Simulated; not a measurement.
# S-33 nuclear quadrupole resonance in ThS₂

Cell: a COD entry.

```
Th S
1.0
     7.26300    0.00000    0.00000
     0.00000    4.26700    0.00000
     0.00000    0.00000    8.61700
Th S
4 8
Cartesian
  5.4473 3.2003 1.0771
  1.8157 1.0668 7.5399
  5.4473 1.0668 5.3856
  1.8157 3.2003 3.2314
  1.0895 3.2003 0.5860
  6.1735 1.0668 8.0310
  2.5420 1.0668 4.8945
  4.7210 3.2003 3.7225
  3.8857 3.2003 7.0659
  3.3773 1.0668 1.5511
  7.0088 1.0668 2.7574
  0.2542 3.2003 5.8596
```

Atom numbers follow the list; atoms alike are taken as one site, whose name carries the number of the first.

Method: Kohn–Sham DFT, PBE, plane waves and PAW, scalar-relativistic, 420 eV cutoff, Γ-centred 4×7×4 k-points, Fermi–Dirac smearing 0.02 eV.

S-33: I = 3/2, Q = -69.40 mb (year-2017 value). Static lattice, zero field.

(1) Predict the zero-field S-33 lines of each site.

Answers

(1) For I = 3/2 there is one line, ν = (|C_Q|/2)(1 + η²/3)^½.

```csv
site,atoms,V_zz (10²¹ V/m²),C_Q (MHz),η,line frequencies (MHz)
S5,"5, 6, 7, 8",2.48,-4.16,0.36,2.13
S9,"9, 10, 11, 12",-3.11,5.21,0.14,2.61
```

The largest force is 0.6 eV/Å, so the atoms aren't at the calculated equilibrium and relaxing them would move these values. Without spin–orbit coupling the gradients at and beside Th can be off by some per cent, at some sites by more.

The run took 45 s of wall time (45 s of CPU time) and 0.86 GiB at its peak, on 1 thread of AMD EPYC 7R43 64-Core Processor (Zen 3) (x86_64; 48 cores open to the job, memory cap 3.0 GiB, no GPU), a shared host with a load of 0.3 a core.
